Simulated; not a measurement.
RhTe$_{2}$: pressure against volume

RhTe$_{2}$, P-3m1, a = 3.916 Å, c = 5.266 Å. The structure is a COD entry; whether it is the stable form wasn't checked. The program: PBE+D3(BJ), PAW, 420 eV, Γ-centred 12×12×8 mesh on 3 atoms, Gaussian smearing 0.10 eV; no spin polarisation. Shape and atoms are relaxed at each volume; pressure is positive in compression.

| V (Å³/atom) | P (GPa) |
| --- | --- |
| 20.514 | 13.40 |
| 21.213 | 8.88 |
| 21.912 | 5.23 |
| 22.612 | 2.28 |
| 23.311 | 0.00 |
| 24.010 | -1.75 |
| 24.710 | ? |
| 25.642 | -4.10 |

**Question.** Take V0 = 23.311 Å³/atom, fit the third-order Birch–Murnaghan form to the other rows, and predict the missing pressure.

**Answer.** With the Eulerian strain f = ½[(V0/V)^(2/3) − 1] and y = P/[3f(1 + 2f)^(5/2)], the form is the line y = B0 + 1.5 B0 (B0′ − 4) f. Rows (f, y): 0.04447, 81.2; 0.03245, 77.9; 0.02106, 74.7; 0.01025, 70.5; -0.00975, 62.8; -0.03078, 52.0. Means f = 0.01128, y = 69.850; Σ(Δf)² = 0.003858, ΣΔfΔy = 1.493; the slope is their ratio. y = 65.48 + 387.0 f GPa, so B0 = 65.5 GPa and B0′ = 4 + 2 × (387.0)/(3 × 65.48) = 7.94. At V = 24.710, f = -0.01905, y = 58.11 and P = -3.01 GPa. The run gave -3.02 GPa, so the fit is 0.01 GPa too high, within the rms miss on the fitted rows (0.12 GPa).

Wall-clock times with 3 atoms in the input, where recorded: PBE+D3(BJ) fixed-volume relaxation (7 runs), 49 to 71 s each; PBE+D3(BJ) cell relaxation, 1.8 min. They ran on one thread of Arm Neoverse V2. Each time covers all that its run computed. The hosts were shared, and the program was a development build.
